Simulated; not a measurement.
How much do the gradients of ZnS with Cs replacing Zn depend on the method?

Cell: a supercell of ZnS (space group P6_3mc) built from a structure deposited in the COD, with the ions relaxed around the defect (PBE).

```cif
data_CsZn17S18
_symmetry_space_group_name_H-M 'P31m'
_symmetry_Int_Tables_number 157
_cell_length_a 6.6026
_cell_length_b 6.6026
_cell_length_c 18.6900
_cell_angle_alpha 90.000
_cell_angle_beta 90.000
_cell_angle_gamma 120.000
loop_
_atom_site_label
_atom_site_type_symbol
_atom_site_symmetry_multiplicity
_atom_site_Wyckoff_symbol
_atom_site_fract_x
_atom_site_fract_y
_atom_site_fract_z
Cs Cs 1 a 0.0000 0.0000 0.9705
Zn2 Zn 2 b 0.3333 0.6667 0.0086
Zn4 Zn 1 a 0.0000 0.0000 0.4982
Zn5 Zn 2 b 0.3333 0.6667 0.5015
Zn7 Zn 3 c 0.3305 0.3305 0.1712
Zn10 Zn 3 c 0.3284 0.0000 0.6656
Zn13 Zn 3 c 0.3325 0.0000 0.3355
Zn16 Zn 3 c 0.3520 0.3520 0.8333
S19 S 1 a 0.0000 0.0000 0.1381
S20 S 2 b 0.3333 0.6667 0.1320
S22 S 1 a 0.0000 0.0000 0.6206
S23 S 2 b 0.3333 0.6667 0.6249
S25 S 3 c 0.3351 0.3351 0.2968
S28 S 3 c 0.3179 0.0000 0.7874
S31 S 3 c 0.3347 0.0000 0.4596
S34 S 3 c 0.4786 0.4786 0.9471
```

One atom of each set is listed.

First run. Level of theory: DFT, PBE, plane waves and PAW, scalar-relativistic, 420 eV cutoff, Γ-centred 3×3×1 k-points, Fermi–Dirac smearing 0.01 eV, cell charge -1.

```csv
site,V_zz (10²¹ V/m²),η
Cs,13.52,0.00
Zn2,1.07,0.00
Zn4,-0.86,0.00
Zn7,-2.39,0.44
Zn10,-2.17,0.37
Zn13,0.51,0.42
Zn16,-3.70,0.59
S19,-10.04,0.00
S20,-0.39,0.00
S22,0.063,0.00
S25,-1.87,0.04
S28,-2.44,0.18
S31,-1.05,0.21
S34,11.41,0.86
```

Second run. The same atoms and settings, except that the functional is r2SCAN and the cutoff is 500 eV.

Task: What does the second run give?

Result: 

```tsv
site	V_zz	η	change of V_zz
Cs	14.23	0.00	+0.71
Zn2	1.05	0.00	-0.02
Zn4	-0.88	0.00	-0.02
Zn7	-2.46	0.47	-0.07
Zn10	-2.27	0.35	-0.10
Zn13	0.54	0.39	+0.03
Zn16	-3.87	0.55	-0.17
S19	-9.66	0.00	+0.38
S20	-0.35	0.00	+0.04
S22	0.024	0.00	-0.04
S25	-1.84	0.04	+0.03
S28	-2.44	0.13	0.00
S31	-1.05	0.21	0.00
S34	11.37	0.83	-0.04
```

The largest change of V_zz is on Cs, from 13.52 to 14.23. In per cent, |V_zz| changes by +5 on Cs, -1 to +7 on Zn, -4 to 0 on S (all sites that start above 0.5). The table leaves out 2 of the 16 sites, with |V_zz| up to 1.11; their tensors move by 0.02 at most along any direction. The statements above cover all sites.

The defect repeats with the cell of 36 atoms, so it feels its images: sites between two images don't show the values beside a lone defect, and zeros or small values of η there can come from the images' arrangement. S and Zn carry a gradient in the pure host already, so the values there aren't the defect's effect alone. The relaxation keeps the site symmetry 3m of the start, so the impurity can move only along its axis; a start off the site could end lower. A uniform background compensates the cell's charge. Without spin–orbit coupling (the program notes it for Cs) the gradients can shift by some per cent, and by up to a factor of two, as the program warns.
For the first run: With a gap of 0.6 eV on this mesh, small gradients can still move by 0.1 × 10²¹ V/m² or more as the k-mesh gets denser. The cell keeps the host's lattice, where the PBE pressure is 5 GPa (in a charged cell this depends on the convention for the mean potential).
For the second run: With these PAW files V_zz is typically within 2 to 3 % of all-electron values, but misses above 10 % occur on Zn.

Timing: of two timed runs behind this (inputs of 36 atoms), the shorter needed 60 s of wall time and the longer 3.2 min, on one thread of AMD EPYC 9R45 (Zen 5). Launch command: `dft run input.yaml --threads 1 --pin off --max-ram 3072MiB --backend cpu --events-out ev --progress --plain --runs-dir out`. The machines were shared with other jobs. The program was a development build.
